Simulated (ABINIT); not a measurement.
Crystal: TiSe2.

```
Se Ti
1.0
     3.53600    0.00000    0.00000
    -1.76800    3.06227    0.00000
     0.00000    0.00000    6.00400
Se Ti
2 1
Direct
  0.66667 0.33333 0.74480
  0.33333 0.66667 0.25520
  0.00000 0.00000 0.00000
```

Base run:

* Program: ABINIT 10.8.3 (patched build)
* Functional: PBE
* Potentials or basis: JTH PAW PBE v2.0
* Cutoff: 354 eV
* k mesh: 7 × 7 × 4
* Occupations: fermi-dirac, width 0.05 eV
* Spin: no spin polarisation

Its results: band gap on the k mesh none (metal or under the smearing width); pressure 1.7 GPa; largest force 0.094 eV/Å.

Problem. After a change of settings the same cell gave: band gap on the k mesh none (metal or under the smearing width); pressure 1.0 GPa; largest force 0.084 eV/Å. Which change was it?
A. functional from PBE to LDA; potentials or basis from JTH PAW PBE v2.0 to PseudoDojo NC SR LDA v0.4.1 standard; cutoff from 354 eV to 1170 eV; valence electrons from 24 to 44
B. functional from PBE to PBEsol; potentials or basis from JTH PAW PBE v2.0 to PseudoDojo NC SR PBEsol v0.4.1 standard; cutoff from 354 eV to 1061 eV; valence electrons from 24 to 44
C. potentials or basis from JTH PAW PBE v2.0 to PseudoDojo NC SR PBE v0.4.1 standard; cutoff from 354 eV to 1061 eV; valence electrons from 24 to 44

Solution. C.

Caveats: this functional lacks dispersion, which binds the layers, so the pressure and a relaxed spacing across them are unreliable.

Wall-clock times with 3 atoms in the input: LDA single point (2 runs), 36 to 51 s each on 4 MPI ranks; PBEsol single point, 47 s on 4 MPI ranks; PBE single point (3 runs), 7.4 s to 1.9 min each on 1 to 4 threads or MPI ranks. They ran on various Arm Neoverse and Intel Xeon processors. Launch command of the longest: `abinit run.abi > log 2>&1`. This isn't a like-for-like benchmark. The hosts were shared with other jobs.
